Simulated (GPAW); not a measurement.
Runs of GPAW 26.7.0 on CSO. Symmetry: R3m, No. 160, trigonal system. The conventional cell has a = 6.588 Å, b = 6.588 Å, c = 6.071 Å, α = 90.00°, β = 90.00°, γ = 120.00°. Around S (site symmetry 3m) lie 1 C at 1.56 Å. O (site symmetry 3m) is surrounded by 1 C at 1.18 Å. C (site symmetry 3m) is surrounded by 1 O at 1.18 Å. The cell comes from a database or a generator and needn't be the stable form of this composition.

```csv
task,level,potentials or basis,cutoff (eV),smearing,maxiter,band path,band points,convergence,response ecut,gap on the mesh (eV),pressure (GPa),largest force (eV/Å)
band structure,LDA,"the program's PAW data sets (release 1.2.1) made for this functional, pw",800,fermi-dirac 0.05 eV,150,GPZQGFP1Q1LZ,100,-,-,4.83,-2.2,1.17
band structure,PBEsol,"PAW data sets generated in the run's folder for this functional, pw",800,fermi-dirac 0.05 eV,150,GPZQGFP1Q1LZ,100,-,-,(b),-0.5,(a)
single point,LDA,"the program's PAW data sets (release 1.2.1) made for this functional, pw",600,fermi-dirac 0.05 eV,120,-,-,default,-,4.83,-3.4,1.16
dielectric tensor,LDA,"the program's PAW data sets (release 1.2.1) made for this functional, pw",600,fermi-dirac 0.001 eV,150,-,-,-,80 eV,4.83,-,-
```

Alike in all rows: no spin polarisation; cell as given; k mesh 5 × 5 × 5.

Problem. Fill in the values left out.

Solution. (a) 0.86; (b) 4.95.

Caveats: an odd mesh through Γ misses points on the zone boundary, where band edges often lie (some runs); forces of over 1 eV/Å show positions far from the minimum, so gaps and moduli don't describe the material at rest (some runs); the cutoff is short for stress and forces, so pressures can be off by a GPa or more (some runs); the long-wavelength limit can be off by a per cent or two (some runs).

Cost: 4 timed runs behind this (inputs of 3 atoms) needed 13 s to 12 min of wall time each, on one thread of Arm Neoverse V1. Among them: LDA single point, 13 s; LDA band structure, 2.4 min; PBEsol band structure, 2.5 min. The times give a sense of scale, and aren't a controlled comparison. The hosts were shared with other jobs, which can slow a run.
